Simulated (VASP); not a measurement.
Write the native input for VASP 6.6.1 that does the following.

```
Task                    : density of states
Functional              : PBE
Potentials or basis     : VASP PAW PBE potentials, release 64 (Ni, O)
Cutoff                  : 520 eV
k mesh                  : 11 × 11 × 6
Occupations             : gaussian, width 0.02 eV
Spin                    : collinear spin, ferromagnetic start
Starting moments        : [1.0, 0.0, 0.0] μB
k mesh for the DOS      : 17 × 17 × 9
Occupations for the DOS : tetrahedron
Further INCAR settings  : ALGO = Normal; EDIFF = 1e-06
```

The system is NiO2.

```xyz
3
Lattice="2.7988 0.0000 0.0000 -1.3994 2.4238 0.0000 0.0000 0.0000 4.6183" Properties=species:S:1:pos:R:3 pbc="T T T"
Ni    0.0000    0.0000    2.3091
O     0.0000    1.6159    1.3576
O     1.3994    0.8079    3.2607
```

The cell comes from a database or a generator and needn't be the stable form of this composition.

These files were run (other wordings do the same):

POSCAR

```
NiO2
1.0
    2.7987818650      0.0000000000      0.0000000000
   -1.3993909325      2.4238161948      0.0000000000
    0.0000000000      0.0000000000      4.6182730000
Ni O
1 2
Direct
    0.0000000000      0.0000000000      0.5000000000
    0.3333333333      0.6666666667      0.2939610000
    0.6666666667      0.3333333333      0.7060390000
```

INCAR.step1

```
SYSTEM = NiO2
PREC     = Accurate       ! precision mode
ENCUT    = 520            ! plane-wave cutoff, eV
EDIFF    = 1E-6           ! SCF threshold, eV
ISMEAR   = 0              ! smearing method
SIGMA    = 0.02           ! smearing width, eV
LREAL    = .FALSE.        ! projectors in reciprocal space
LASPH    = .TRUE.         ! aspherical terms in the spheres
NELM     = 150            ! most SCF steps
ALGO     = Normal         ! electronic algorithm
ISIF     = 2              ! what is computed and relaxed
LWAVE    = .FALSE.        ! write WAVECAR
LCHARG   = .TRUE.         ! write CHGCAR
ISPIN    = 2              ! spin polarisation
MAGMOM   = 1 0 0          ! initial moments
LMAXMIX  = 4              ! l up to which the mixer works
GGA      = PE             ! functional
```

KPOINTS.step1

```
Automatic mesh
0
G
  11 11 6
  0 0 0
```

INCAR.step2

```
SYSTEM = NiO2
PREC     = Accurate       ! precision mode
ENCUT    = 520            ! plane-wave cutoff, eV
EDIFF    = 1E-6           ! SCF threshold, eV
ISMEAR   = -5             ! smearing method
SIGMA    = 0.02           ! smearing width, eV
LREAL    = .FALSE.        ! projectors in reciprocal space
LASPH    = .TRUE.         ! aspherical terms in the spheres
NELM     = 150            ! most SCF steps
ALGO     = Normal         ! electronic algorithm
ISIF     = 2              ! what is computed and relaxed
LWAVE    = .FALSE.        ! write WAVECAR
LCHARG   = .FALSE.        ! write CHGCAR
ISPIN    = 2              ! spin polarisation
MAGMOM   = 1 0 0          ! initial moments
LORBIT   = 10             ! projections on sites
LMAXMIX  = 4              ! l up to which the mixer works
GGA      = PE             ! functional
NEDOS    = 1001           ! points of the DOS
ICHARG   = 11             ! starting density
```

KPOINTS.step2

```
Automatic mesh
0
G
  17 17 9
  0 0 0
```

Potentials or basis: VASP PAW PBE potentials, release 64 (Ni, O).

Run with:

```bash
$ cat potpaw_PBE.64/Ni/POTCAR potpaw_PBE.64/O/POTCAR > POTCAR
$ cp INCAR.step1 INCAR
$ cp KPOINTS.step1 KPOINTS
$ mpirun -np 1 vasp_std > vasp.out
$ cp INCAR.step2 INCAR
$ cp KPOINTS.step2 KPOINTS
$ mpirun -np 1 vasp_std > vasp.out
```

Results of the run:

* Net moment: 0.00 μB per cell
* Valence electrons inside the program's atomic spheres: Ni 9.51; O 4.92

Run time: 78 s on 1 thread of Intel(R) Xeon(R) 6975P-C (Granite Rapids) (shared host), peak memory 0.32 GiB.
